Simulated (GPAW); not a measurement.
Wanted: an ASE script for a GPAW 26.7.0 run.

```
Task                : single point
Functional          : revPBE
Potentials or basis : the program's PAW data sets (release 1.2.1) made for this functional
Cutoff              : 600 eV
Basis               : pw
k mesh              : 10 × 10 × 7
Occupations         : fermi-dirac, width 0.05 eV
Spin                : no spin polarisation
Maxiter             : 150
```

TaRu:

```
Ta Ru
1.0
     1.65412   -2.34161    0.00000
     1.65412    2.34161    0.00000
     0.00000    0.00000    4.16242
Ta Ru
1 1
Direct
  0.50000 0.50000 0.50000
  0.00000 0.00000 0.00000
```

The cell comes from a database or a generator and needn't be the stable form of this composition.

These files were run (other wordings do the same):

run.py

```python
from ase import Atoms
from ase.dft.bandgap import bandgap
from ase.io import write
from ase.units import GPa
from gpaw import GPAW, PW

atoms = Atoms(['Ta', 'Ru'],
              cell=[[1.654122, -2.341613, 0.0],
                    [1.654122, 2.341613, 0.0],
                    [0.0, 0.0, 4.162423]],
              scaled_positions=[[0.5, 0.5, 0.5],
                                [0.0, 0.0, 0.0]],
              pbc=True)

calc = GPAW(mode=PW(600),
            xc='revPBE',
            kpts={'size': (10, 10, 7), 'gamma': True},
            occupations={'name': 'fermi-dirac', 'width': 0.05},
            nbands=28,
            convergence={'density': 1e-05, 'energy': 1e-05},
            maxiter=150,
            txt='gpaw.txt')
atoms.calc = calc
energy = atoms.get_potential_energy()
forces = atoms.get_forces()
stress = atoms.get_stress()
calc.write('gs.gpw')
write('result.traj', atoms)
print(f'Energy: {energy:.6f} eV')
print('Forces (eV/A):')
print(forces.round(4))
print('Stress (GPa):', (stress / GPa).round(3))
print('Fermi level:', round(calc.get_fermi_level(), 4), 'eV')
print(f'Gap: {bandgap(calc)[0]:.4f} eV, direct: {bandgap(calc, direct=True)[0]:.4f} eV')
```

Potentials or basis: the program's PAW data sets (release 1.2.1) made for this functional, pw.

Run with:

```sh
$ OMP_NUM_THREADS=1 python run.py
```

It gave:

```yaml
Pressure: 2.4 GPa
Band_gap_on_the_k_mesh: none (metal or under the smearing width)
```

It took 41 s on 1 thread of Intel(R) Xeon(R) 6975P-C (Granite Rapids), with other jobs on the host, peak memory 0.22 GiB.
